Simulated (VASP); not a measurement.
# Find the fault: Bi₂Se₃, relaxation of the atoms

Bi₂Se₃, P1 (no. 1), 5 atoms in the cell. PBEsol; PAW potentials Bi_d, Se (PBE set).

The run stops at its limit of 30 ionic steps (NSW) before it has reached its goal.

The input:

INCAR:
```
SYSTEM = Bi2Se3
GGA = PS
ISMEAR = 0
SIGMA = 0.03
LWAVE = .False.
LCHARG = .False.
ISIF = 2
NSW = 30
PREC = Low
LASPH = .True.
LREAL = .False.
ALGO = Normal
EDIFF = 0.001
NELM = 83
GGA_COMPAT = .False.
IBRION = 2
EDIFFG = -1E-4
ENCUT = 320
EFERMI = MIDGAP
KPAR = 8
```

KPOINTS:
```
Automatic mesh
0
Gamma
  4 4 4
  0 0 0
```

POSCAR:
```
Bi2Se3
1.0
    2.0715000000      1.1959810826      9.5453333333
   -2.0715000000      1.1959810826      9.5453333333
    0.0000000000     -2.3919621653      9.5453333333
Bi Se
2 3
Direct
    0.6009330000      0.6038640000      0.5922150000
    0.4014530000      0.3966910000      0.4011140000
    0.7999940000      0.7929250000      0.7738450000
    0.2216150000      0.2096960000      0.2024860000
    0.0037010000      0.0033550000     -0.0076620000
```

Commands:
```
cat potpaw_PBE.64/Bi_d/POTCAR potpaw_PBE.64/Se/POTCAR > POTCAR
mpirun -np 8 vasp_std > vasp.out
```

## Answer

Cause: force threshold below the noise of the forces. The loose EDIFF and the low precision leave more noise in the forces than EDIFFG allows.

Changes that mend it:
```
- PREC = Low
- EDIFF = 0.001
- EDIFFG = -0.0001
+ PREC = Accurate
+ EDIFF = 1e-06
+ EDIFFG = -0.01
+ NELMIN = 4
```

The faulty run was also given a lower NELM and NSW, to keep it short.

Timing: 3 timed runs behind this (inputs of 5 atoms; 1 unconverged or failed) lasted 94 s to 4.3 h of wall time each, on 8 MPI ranks of Intel Xeon Platinum 8488C (Sapphire Rapids). The hosts were shared with other jobs.
